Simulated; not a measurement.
# Compressing TaAl₃: a fit and a missing row

TaAl₃, I4/mmm, a = 3.829 Å, c = 8.503 Å. The structure is a COD entry; whether it is the stable form wasn't checked. The program: PBEsol, PAW, 420 eV, Γ-centred 16×16×16 mesh on 4 atoms, Gaussian smearing 0.10 eV; no spin polarisation. Shape and atoms are relaxed at each volume; pressure is positive in compression.

```
V (Å³/atom) P (GPa)
     13.714    22.85
     14.181    15.77
     14.649        ?
     15.116     4.46
     15.584    -0.03
     16.052    -3.89
     16.519    -7.20
     17.142   -10.88
```

**Question.** Take V0 = 15.584 Å³/atom, count pressures from its P0 = -0.03 GPa, fit the third-order Birch–Murnaghan form to the other rows, and predict the missing pressure.

**Answer.** With the Eulerian strain f = ½[(V0/V)^(2/3) − 1] and y = (P − P0)/[3f(1 + 2f)^(5/2)], the form is the line y = B0 + 1.5 B0 (B0′ − 4) f. Rows (f, y): 0.04448, 138.6; 0.03246, 138.6; 0.01027, 138.5; -0.00977, 138.4; -0.01905, 138.3; -0.03077, 137.8. Means f = 0.004603, y = 138.37; Σ(Δf)² = 0.004416, ΣΔfΔy = 0.03770; the slope is their ratio. y = 138.3 + 8.539 f GPa, so B0 = 138.3 GPa and B0′ = 4 + 2 × (8.539)/(3 × 138.3) = 4.04. At V = 14.649, f = 0.02106, y = 138.48 and P = 9.67 GPa. The run gave 9.69 GPa, so the fit is 0.02 GPa too low, within twice the rms miss on the fitted rows (0.01 GPa).

Spin–orbit coupling is left out, which can shift energies with elements as heavy as these.

Wall times with 4 atoms in the input, where recorded: PBEsol fixed-volume relaxation (7 runs), 41 s to 1.8 min each; PBEsol cell relaxation, 95 s. They ran on one thread of Arm Neoverse V1. Launch command: `dft run input.yaml --threads 1 --pin off --max-ram 2560MiB --backend cpu --events-out ev --progress --plain --runs-dir out`. Each time covers all that its run computed. The hosts were shared, so the times are rough. The program was a development build.
